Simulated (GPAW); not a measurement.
Runs of GPAW 26.7.0 on HfTe2. Symmetry: P-3m1, No. 164, trigonal system. The conventional cell has a = 3.992 Å, b = 3.992 Å, c = 7.032 Å, α = 90.00°, β = 90.00°, γ = 120.00°. Hf (site symmetry -3m) has 6 Te at 2.89 Å as nearest neighbours. Te (site symmetry 3m) is surrounded by 3 Hf at 2.89 Å. The cell is a database's computed one.

| task | level | potentials or basis | spin | U | cell | k mesh | ranks | band path | band points | eigensolver | optimizer | mesh quality | gap on the mesh (eV) | pressure (GPa) | relaxed volume (Å³/atom) | largest force (eV/Å) |
| --- | --- | --- | --- | --- | --- | --- | --- | --- | --- | --- | --- | --- | --- | --- | --- | --- |
| band structure | LDA | the program's PAW data sets (release 1.2.1) made for this functional, pw | non-collinear, zero start, SOC | - | as given | 3 × 3 × 2 | 4 | GMKGALHA,LM,KH | 80 | - | - | coarse | - | - | - | (b) |
| band structure | BLYP | PAW data sets generated in the run's folder for this functional, pw | off | - | as given | 8 × 8 × 4 | - | GMKGALHA,LM,KH | 100 | davidson | - | not flagged | - | 3.6 | - | 0.34 |
| relaxation of cell and atoms | BLYP+D3(BJ) | PAW data sets generated in the run's folder for this functional, pw | off | - | relaxed | 8 × 8 × 4 | - | - | - | davidson | BFGS | not flagged | none | 0.0 | 28.74 | - |
| relaxation of cell and atoms | revPBE+D4 | the program's PAW data sets (release 1.2.1) made for this functional, pw | off | - | relaxed to 1 GPa | 8 × 8 × 4 | - | - | - | - | BFGS | not flagged | none | 1.0 | - | - |
| relaxation of cell and atoms | revPBE | the program's PAW data sets (release 1.2.1) made for this functional, pw | off | - | relaxed | 8 × 8 × 4 | - | - | - | - | BFGS | not flagged | none | 0.0 | 43.53 | 0.01 |
| band structure | r2SCAN+U | GPAW PAW data sets (gpaw-data 1.2.1), pw | off | Hf d U = 2 eV | as given | 6 × 6 × 3 | - | GMKGALHA,LM,KH | 100 | - | - | not flagged | (a) | 2.1 | - | 0.19 |

Alike in all rows: cutoff (eV) 600; smearing fermi-dirac 0.05 eV.

Problem. Fill in the values left out.

Solution. (a) 0.28; (b) 0.27.

Caveats: some runs use coarse meshes; the real-space grid changes only in steps as the cell moves (some runs); spin-orbit coupling is left out, which moves the levels of the heavy elements (some runs); this program's spin-orbit splittings come out too wide for heavy elements (some runs); this functional lacks dispersion, which binds the layers, so the pressure and a relaxed spacing across them are unreliable (some runs); the volume moved by over 15 % at a fixed basis, so the end points are rough (some runs); this functional lacks dispersion, which binds the layers, so the pressure and a relaxed spacing across them are unreliable, and here the layers came unbound (some runs); the PAW data sets were made with another functional, which shifts forces and pressure a little (some runs).

A k mesh can miss the band edges, and rows without SOC leave out spin-orbit coupling on Hf, Te.

A gap of «none» marks a metal or a gap under the smearing width.

Runs at the PBE level aren't shown here.

Wall-clock times with 3 atoms in the input: BLYP band structure, 2.8 min on one thread; LDA band structure with spin-orbit coupling, 5.7 min on 4 MPI ranks; BLYP+D3(BJ) cell relaxation, 6.5 min on one thread; r2SCAN+U band structure, 7.6 min on one thread; revPBE cell relaxation, 11 min on one thread; revPBE+D4 cell relaxation, 18 min on one thread. They ran on Arm Neoverse V1 or Arm Neoverse V2. The times give a sense of scale, and aren't a controlled comparison. The hosts were shared with other jobs.
